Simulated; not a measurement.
## BeSe: symmetry broken, then relaxed

Method: DFT LDA, scalar-relativistic, plane waves, PAW. Cutoff 420 eV, Γ-centred 4×4×4 k-points, Gaussian smearing of 0.05 eV. No spin polarisation. Energies are free energies at this smearing, counted from the undisturbed cell; pressure is positive in compression.

The starting cell (relaxed at this level):

```yaml
crystal:
  lattice:
    - [5.08146, 0.00000, 0.00000]
    - [0.00000, -5.08146, 0.00000]
    - [0.00000, 0.00000, -5.08146]
  atoms:
    - { symbol: Be, position: [0.00000, 0.00000, 0.00000] }
    - { symbol: Be, position: [0.50000, 0.50000, 0.00000] }
    - { symbol: Be, position: [0.50000, 0.00000, 0.50000] }
    - { symbol: Be, position: [0.00000, 0.50000, 0.50000] }
    - { symbol: Se, position: [0.75000, 0.75000, 0.75000] }
    - { symbol: Se, position: [0.25000, 0.25000, 0.75000] }
    - { symbol: Se, position: [0.25000, 0.75000, 0.25000] }
    - { symbol: Se, position: [0.75000, 0.25000, 0.25000] }
```

The atoms are displaced (Å, in the unstrained cell):

| atom | ux | uy | uz |
| --- | --- | --- | --- |
| Be1 | 0.003 | -0.007 | 0.003 |
| Be2 | 0.006 | 0.009 | 0.008 |
| Be3 | -0.009 | 0.000 | 0.008 |
| Be4 | 0.006 | -0.007 | -0.003 |
| Se5 | -0.014 | -0.011 | 0.004 |
| Se6 | -0.004 | 0.018 | 0.006 |
| Se7 | -0.011 | -0.008 | -0.015 |
| Se8 | 0.022 | 0.007 | -0.010 |

The cell is strained by (0.0143, -0.0318, 0.0175, 0.0251, -0.0786, -0.0172) (xx, yy, zz, yz, xz, xy; engineering shear). The atoms are then relaxed in that fixed cell.

**Question.** How much of the energy do the atoms recover?

**Answer.** The disturbance cost 37.1 meV/atom, and 29.7 meV/atom remain in the strained cell. The final space group reads Cm (tolerance 0.05 Å).

Final structure:

```
Be Se
1.0
     5.15413   -0.04382   -0.19978
     0.04382   -4.91986   -0.06367
     0.19978   -0.06367   -5.17040
Be Se
4 4
Cartesian
  5.3913 -5.0031 -5.4308
  2.7925 -2.5210 -5.2984
  2.7147 -4.9486 -2.7457
  5.2696 -2.5119 -2.8130
  4.0548 -3.7950 -4.0791
  1.4554 -1.3129 -3.9469
  1.3778 -3.7411 -1.3932
  3.9325 -1.3031 -1.4622
```

The relaxation, step by step (energy from the first step):

| step | ΔE (meV/atom) | largest force component (eV/Å) | pressure (GPa) |
| --- | --- | --- | --- |
| 1 | 0.0 | 0.632 | n/a |
| 2 | -6.3 | 0.231 | n/a |
| 3 | -7.4 | 0.005 | n/a |
| 4 | -7.4 | 0.005 | n/a |

Frames along the relaxation (Å, eV/Å):

```xyz
8
Lattice="5.154 -0.044 -0.200 0.044 -4.920 -0.064 0.200 -0.064 -5.170" Properties=species:S:1:pos:R:3:forces:R:3 pbc="T T T" step=1
Be    0.003   -0.007    0.003   -0.143    0.523   -0.029
Be    2.605   -2.474   -0.123   -0.159    0.338   -0.159
Be    2.667   -0.054   -2.677    0.012    0.408    0.053
Be    0.128   -2.499   -2.621   -0.186    0.433   -0.082
Se    4.034   -3.781   -4.071    0.177   -0.287   -0.058
Se    1.445   -1.272   -3.937    0.139   -0.632   -0.067
Se    1.361   -3.725   -1.406    0.303   -0.259    0.275
Se    3.950   -1.272   -1.470   -0.144   -0.523    0.067
8
Lattice="5.154 -0.044 -0.200 0.044 -4.920 -0.064 0.200 -0.064 -5.170" Properties=species:S:1:pos:R:3:forces:R:3 pbc="T T T" step=2
Be   -0.004    0.007   -0.002   -0.051    0.231    0.004
Be    2.601   -2.461   -0.122   -0.089    0.128   -0.052
Be    2.667   -0.038   -2.685    0.005    0.167    0.020
Be    0.122   -2.480   -2.611   -0.082    0.169   -0.035
Se    4.051   -3.784   -4.079    0.079   -0.195    0.027
Se    1.450   -1.302   -3.947    0.053   -0.185    0.016
Se    1.377   -3.729   -1.392    0.058   -0.174    0.049
Se    3.929   -1.295   -1.463    0.028   -0.141   -0.027
8
Lattice="5.154 -0.044 -0.200 0.044 -4.920 -0.064 0.200 -0.064 -5.170" Properties=species:S:1:pos:R:3:forces:R:3 pbc="T T T" step=3
Be   -0.006    0.024    0.003    0.000   -0.001    0.002
Be    2.593   -2.457   -0.128   -0.002    0.003    0.000
Be    2.671   -0.029   -2.682   -0.004   -0.003    0.002
Be    0.115   -2.468   -2.613    0.000    0.005   -0.001
Se    4.055   -3.795   -4.079    0.001    0.000    0.001
Se    1.455   -1.313   -3.947    0.001   -0.002    0.000
Se    1.378   -3.741   -1.393    0.001   -0.001   -0.004
Se    3.933   -1.303   -1.462    0.002   -0.001    0.001
8
Lattice="5.154 -0.044 -0.200 0.044 -4.920 -0.064 0.200 -0.064 -5.170" Properties=species:S:1:pos:R:3:forces:R:3 pbc="T T T" step=4
Be   -0.006    0.024    0.003    0.000   -0.001    0.002
Be    2.593   -2.457   -0.128   -0.002    0.003    0.000
Be    2.671   -0.029   -2.682   -0.004   -0.003    0.002
Be    0.115   -2.468   -2.613    0.000    0.005   -0.001
Se    4.055   -3.795   -4.079    0.001    0.000    0.001
Se    1.455   -1.313   -3.947    0.001   -0.002    0.000
Se    1.378   -3.741   -1.393    0.001   -0.001   -0.004
Se    3.933   -1.303   -1.462    0.002   -0.001    0.001
```

Cost: 3 runs of about 1.3 core-minutes in all, on Intel Xeon Platinum 8375C (Ice Lake) (shared hosts).